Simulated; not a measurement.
ScRu3C under changes of volume

One of the cells (13.398 Å³/atom); the others are scaled copies at fixed shape and fractional positions:

```xyz
5
Lattice="4.0613 0.0000 0.0000 0.0000 4.0613 0.0000 0.0000 0.0000 4.0613" Properties=species:S:1:pos:R:3 pbc="T T T"
Ru    2.0307    2.0307    0.0000
Ru    2.0307    0.0000    2.0307
Ru    0.0000    2.0307    2.0307
Sc    0.0000    0.0000    0.0000
C     2.0307    2.0307    2.0307
```

The cell comes from a database or a generator and needn't be the stable form of this composition.

```yaml
Program: an electronic-structure code
Functional: PBE
Potentials_or_basis: built-in PAW
Cutoff: "420 eV (not typed: the program's choice for these potentials)"
k_mesh: 7 × 7 × 7
Occupations: fermi-dirac, width 0.05 eV
Spin: no spin polarisation
```

```tsv
volume (Å³/atom)	energy over the lowest point (meV/atom)	pressure (GPa)
12.594	53.31	20.0
12.862	25.58	13.5
13.130	8.16	7.6
13.398	0.00	2.4
13.666	0.11	-2.3
13.934	7.66	-6.5
14.201	?	?
```

Task: What does the run at 14.201 Å³/atom give?

Result: Energy over the lowest point 21.86 meV/atom; pressure -10.3 GPa.

Worked out: A Birch-Murnaghan fit of order 3 (a polynomial in V^(-2/3)) to the other rows has its minimum at 13.53 Å³/atom with B0 = V·E''(V) = 237 GPa and B' = 4.5. It gives 21.81 meV/atom at 14.201 Å³/atom, against the run's 21.86, and -dE/dV = -10.3 GPa, against -10.3.

Energies are extrapolated to zero smearing.

Cost: 7 timed runs behind this (PBE single point; inputs of 5 atoms) took 1.6 to 2 s of wall time each (median 1.8 s), on 2 threads of Intel Xeon Platinum 8259CL (Skylake/Cascade Lake). Launch command: `dft run input.yaml --threads 2 --pin off --max-ram 5120MiB --backend cpu --events-out ev --progress --plain --runs-dir out`. The hosts were shared, and the program was a development build.
